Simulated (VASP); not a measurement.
A run of VASP 6.6.1:

The input INCAR:

```
SYSTEM = GaP
ALGO = Fast
EDIFF = 1E-6
EDIFFG = -0.01
ENCUT = 600
GGA = RE
IBRION = 2
ISIF = 3
ISMEAR = -1
IVDW = 13
LASPH = .TRUE.
LCHARG = .FALSE.
LREAL = .FALSE.
LWAVE = .FALSE.
NELM = 60
NSW = 40
PREC = Accurate
SIGMA = 0.05
```

The input KPOINTS:

```
k-points
0
G
  8 8 4
  0 0 0
```

Contents of POSCAR:

```
GaP
1.0
    3.8417188846      0.0000000000      0.0000000000
   -1.9208594423      3.3270261483      0.0000000000
    0.0000000000      0.0000000000      6.3329327300
Ga P
2 2
Direct
    0.3333333333      0.6666666667      0.0000544900
    0.6666666667      0.3333333333      0.5000544900
    0.3333333333      0.6666666667      0.3739455100
    0.6666666667      0.3333333333      0.8739455100
```

Potentials or basis: VASP PAW PBE potentials, release 64 (Ga_d, P).

Run with:

```sh
$ cat potpaw_PBE.64/Ga_d/POTCAR potpaw_PBE.64/P/POTCAR > POTCAR
$ mpirun -np 1 vasp_std > vasp.out
```

Hardware: 1 thread of Intel(R) Xeon(R) 6975P-C (Granite Rapids), on a shared host.

Question: Estimate the wall time of this run.

Answer: Run time: 3.6 min on 1 thread of Intel(R) Xeon(R) 6975P-C (Granite Rapids), on a shared host, peak memory 0.26 GiB. Counts: scf iterations 82, k points 30, ion steps 8.
